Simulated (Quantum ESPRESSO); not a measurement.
Here is a Quantum ESPRESSO 7.5 calculation.

The input run.py:

```python
import numpy as np
from ase.calculators.espresso import Espresso, EspressoProfile
import spglib
from ase import Atoms
from ase.io import read

atoms = read('NbTe2.cif')
cell, pos, num = spglib.standardize_cell((atoms.cell[:], atoms.get_scaled_positions(), atoms.numbers), to_primitive=True, symprec=1e-4)
atoms = Atoms(numbers=num, cell=cell, scaled_positions=pos, pbc=True)

input_data = {
    'control': {'calculation': 'scf', 'prefix': 'pwscf', 'outdir': './tmp', 'tprnfor': True, 'tstress': True, 'disk_io': 'low'},
    'system': {'ecutwfc': 45.0, 'ecutrho': 360.0, 'nbnd': 19, 'occupations': 'smearing', 'smearing': 'fd', 'degauss': 0.00367493, 'vdw_corr': 'grimme-d3', 'dftd3_version': 3},
    'electrons': {'conv_thr': 6e-10, 'electron_maxstep': 120, 'mixing_beta': 0.5},
}
pseudopotentials = {'Te': 'te_pbesol_v1.uspp.F.UPF', 'Nb': 'nb_pbesol_v1.uspp.F.UPF'}
profile = EspressoProfile(command='mpirun -n 2 pw.x -nk 2', pseudo_dir='pseudo')
dft = Espresso(profile=profile, input_data=input_data, pseudopotentials=pseudopotentials, kpts=(8, 8, 4), koffset=(0, 0, 0))
atoms.calc = dft

from ase.optimize import BFGS
from ase.filters import FrechetCellFilter
done = BFGS(FrechetCellFilter(atoms), trajectory='opt.traj').run(fmax=0.02, steps=30)
print('converged', done)
print('cell (A)', np.round(atoms.cell.cellpar(), 5))
print(f'energy {atoms.get_potential_energy():.8f} eV')
print('forces (eV/A)')
print(np.round(atoms.get_forces(), 6))
print('stress (eV/A^3, Voigt)')
print(np.round(atoms.get_stress(), 8))
print(f'Fermi level {dft.get_fermi_level():.4f} eV')
```

NbTe2.cif

```cif
data_NbTe2
_cell_length_a 3.72046408
_cell_length_b 3.72046408
_cell_length_c 7.14826647
_cell_angle_alpha 90.00000000
_cell_angle_beta 90.00000000
_cell_angle_gamma 120.00000000
_space_group_name_H-M_alt 'P-3m1'
_space_group_name_Hall '-P 3 2"'
_space_group_IT_number 164
loop_
_space_group_symop_operation_xyz
'x,y,z'
'-x,-y,-z'
'-y,x-y,z'
'y,-x+y,-z'
'-x+y,-x,z'
'x-y,x,-z'
'y,x,-z'
'-y,-x,z'
'x-y,-y,-z'
'-x+y,y,z'
'-x,-x+y,-z'
'x,x-y,z'
loop_
_atom_site_label
_atom_site_type_symbol
_atom_site_symmetry_multiplicity
_atom_site_Wyckoff_symbol
_atom_site_fract_x
_atom_site_fract_y
_atom_site_fract_z
_atom_site_occupancy
Te1 Te 2 d 0.3333333333 0.6666666667 0.2543677700 1
Nb1 Nb 1 a 0.0000000000 0.0000000000 0.0000000000 1
```

Potentials or basis: GBRV 1.5 PBEsol.

The run is started by

```bash
$ OMP_NUM_THREADS=1 python run.py
```

(1) Predict the band gap on the k mesh.

(2) What does it give for the relaxed cell?

## Answers

(1) none (metal or under the smearing width).

(2) a = 3.626 Å, b = 3.626 Å, c = 6.489 Å, α = 90.00°, β = 90.00°, γ = 120.00°.

Run time: the PBEsol+D3 cell relaxation behind this (3 atoms in its input) took 3.8 min on 2 MPI ranks of Arm Neoverse V2. The host was shared, so the time is rough.
